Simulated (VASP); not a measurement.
# Bi₂Se₃: convergence, layer in an electric field

Bi₂Se₃, sheet, 10 atoms in the cell. PBEsol; PAW potentials Se, Bi_d (PBE set). VASP 6.6.1.

Wanted: polarisability along the normal within 2 %.

Vacuum (Å): 14; k-point spacing in the plane (1/Å): 0.25; In-plane mesh in multiples of three: yes; Starting cell: layer relaxed first with the same functional.

POSCAR:
```
Bi2Se3
1.0
    4.1153693031      0.0000000000      0.0000000000
    2.0576846515      3.5640143625      0.0000000000
    0.0000000000      0.0000000000     31.0796933990
Se Bi
6 4
Direct
    0.0000000000      0.0000000000      0.3375070848
    0.3333333333      0.3333333333      0.4497867226
    0.6666666667      0.6666666667      0.2252274471
    0.3333333333      0.6666666667      0.6624929152
    0.6666666666      1.0000000000      0.7747725529
    1.0000000000      1.3333333334      0.5502132774
    0.3333333333      0.3333333333      0.2755546287
    0.6666666667      0.6666666667      0.3994595410
    0.6666666666      1.0000000000      0.6005404590
    1.0000000000      1.3333333334      0.7244453713
```

## Field step (eV/A)

| Field step (eV/A) | Polarisability along the normal (Å³ per cell) | Time (s) |
|---|---|---|
| 0.3 | 21.17 | 838 |
| 0.1 | 21.17 | 727 |
| 0.05 | 21.19 | 978 |
| 0.02 | 21.2 | 727 |
| 0.01 (reference) | 21.2 | 894 |

Chosen: 0.3, the loosest value from which every tighter one stays within half of the tolerance.

## All choices together

| Input | Polarisability along the normal (Å³ per cell) | Time (s) |
|---|---|---|
| chosen settings | 21.17 | 838 |
| reference settings throughout | 21.2 | 894 |

The chosen settings stay within the tolerance of the reference run, but the reference itself isn't shown to be converged in: vacuum (Å), SCF threshold EDIFF (eV), Cutoff ENCUT (eV), k spacing (1/Å).

## The input

INCAR.step1:
```
  ALGO = Normal
  AMIN = 0.01
  DIPOL = 0.5 0.5 0.5
  EDIFF = 1E-7
  EFIELD = -0.3
  ENCUT = 320
  GGA = PS
  IDIPOL = 3
  ISMEAR = 0
  KPAR = 4
  LASPH = T
  LCHARG = F
  LDIPOL = T
  LREAL = F
  LWAVE = F
  NELM = 150
  PREC = Accurate
  SIGMA = 0.02
```

INCAR.step2, as INCAR.step1 but for:
```
- EFIELD = -0.3
```

INCAR.step3 changes the same tag again: EFIELD = 0.3.

KPOINTS:
```
Automatic mesh
0
Gamma
  9 9 1
  0 0 0
```

Commands (each step's output is kept before the next begins):
```
cat potpaw_PBE.64/Se/POTCAR potpaw_PBE.64/Bi_d/POTCAR > POTCAR
cp INCAR.step1 INCAR
mpirun -np 4 vasp_std > vasp.out
rm WAVECAR CHG
cp INCAR.step2 INCAR
mpirun -np 4 vasp_std > vasp.out
rm WAVECAR CHG
cp INCAR.step3 INCAR
mpirun -np 4 vasp_std > vasp.out
```

Limits: Spin-orbit coupling, left out here, moves the band edges of Bi compounds by some tenths of an eV; the ions are held, so this is the electronic part of the response; the two layers are stacked at a typed spacing and shift, which needn't be a natural stacking, and only the single layer was relaxed.

The chosen input took VASP 6.6.1 838 s on 4 cores (Intel Xeon Platinum 8488C (Sapphire Rapids)), a shared host.
